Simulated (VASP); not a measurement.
Runs of VASP 6.6.1 on CsI. The structure is orthorhombic, space group Amm2 (No. 38). The conventional cell has a = 4.567 Å, b = 6.458 Å, c = 6.458 Å, α = 90.00°, β = 90.00°, γ = 90.00°. Cs (site symmetry mm2) has 8 I at 3.78 to 4.13 Å as nearest neighbours. Around I (site symmetry mm2) lie 8 Cs at 3.78 to 4.13 Å. 

```csv
cell,gap on the mesh (eV),pressure (GPa),largest force (eV/Å)
"atom 1 (Cs) moved by (-0.150, -0.150) A along x and y",(b),-0.3,0.15
"atom 1 (Cs) moved by (-0.300, -0.150) A along x and y",3.74,-0.1,0.25
"atom 1 (Cs) moved by (-0.300, -0.300) A along x and y",3.77,0.2,0.36
"atom 1 (Cs) moved by (-0.300, +0.000) A along x and y",(a),-0.1,0.20
```

Alike in all rows: task single point; level PBEsol; potentials or basis VASP PAW PBE potentials, release 64 (Cs_sv, I); no spin polarisation; k mesh 6 × 6 × 6; cutoff (eV) 520; smearing gaussian 0.05 eV.

Q: Estimate the missing entries.

A: (a) 3.73; (b) 3.72.

Caveats: the PAW data sets were made with another functional, which shifts forces and pressure a little; spin-orbit coupling is left out, which moves the levels of the heavy elements.

A k mesh can miss the band edges, and the runs leave out spin-orbit coupling on Cs, I.

Run times: 4 timed runs behind this (PBEsol single point; inputs of 2 atoms) took 27 to 44 s of wall time each, on one MPI rank of AMD EPYC 9R45 (Zen 5). Launch command: `mpirun -np 1 vasp_std > vasp.out`. The hosts were shared with other jobs, which can slow a run.
